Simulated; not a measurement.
## Zn: the effect of functional

Zn:

```
Zn
1.0
     0.00000    1.97779    1.97779
     1.97779    0.00000    1.97779
     1.97779    1.97779    0.00000
Zn
1
Direct
  0.00000 0.00000 0.00000
```

This isn't the form of Zn at room conditions, which is hcp.

The cell isn't the ideal one: volume scaled by 1.02.

Alike in all runs:

| Item | Value |
| --- | --- |
| Program | unnamed code |
| Task | single point |
| Potentials or basis | all-electron LAPW, scalar-relativistic |
| Cutoff | 236 eV (chosen from the basis error) |
| Basis error allowed | 0.001 eV/atom |
| k mesh | 12 × 12 × 12 |
| Occupations | fermi-dirac, width 0.05 eV |
| Spin | no spin polarisation |

Question: One run gave: pressure -9.4 GPa. Which functional did it use?
A. LDA
B. r2SCAN
C. PBEsol

Answer: A.

```tsv
functional	pressure (GPa)
LDA	-9.4
PBEsol	-6.2
r2SCAN	-5.7
```

Wall times: LDA single point, 4.6 s; PBEsol single point, 4.6 s; r2SCAN single point, 5.4 s. They ran on one thread of Arm Neoverse V1. This isn't a like-for-like benchmark. The hosts were shared, so the times are rough. The program was a development build.
